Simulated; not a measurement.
**SrCd under pressure**

All numbers below come from DFT r2SCAN, scalar-relativistic, plane waves, PAW. (500 eV cutoff, 10×10×10 k-mesh, Gaussian smearing of 0.10 eV, no spin polarisation)

Reference structure (relaxed):

```
Sr Cd
1.0
     4.04410    0.00000    0.00000
     0.00000    4.04410    0.00000
     0.00000    0.00000    4.04410
Sr Cd
1 1
Direct
  0.50000 0.50000 0.50000
  0.00000 0.00000 0.00000
```

Cell and atoms are relaxed at each pressure within the symmetry of the start, at zero temperature, so transitions that lower the symmetry aren't seen. The k-mesh given is that at zero pressure and may differ at others. a, b and c are the lengths of the cell vectors above.

```csv
P (GPa),V (Å³/atom),V/V0,a (Å),b (Å),c (Å)
-2,36.01,1.089,4.161,4.161,4.161
0,33.07,1.000,4.044,4.044,4.044
2,30.97,0.937,3.957,3.957,3.957
5,28.75,0.869,3.860,3.860,3.860
10,26.19,0.792,3.742,3.742,3.742
20,23.20,0.701,3.593,3.593,3.593
40,19.91,0.602,3.415,3.415,3.415
```

(1) What bulk modulus and pressure derivative fit these points?

Results:

(1) A third-order Birch–Murnaghan fit gives B0 = 26 GPa and B0' = 4.3.

Timing: 7 of the runs behind this (inputs of 2 atoms) took 26 to 62 s of wall time each (median 41 s), on one thread of Arm Neoverse V1. For example: r2SCAN cell relaxation, 39 s. The hosts were shared with other jobs. The program was a development build.
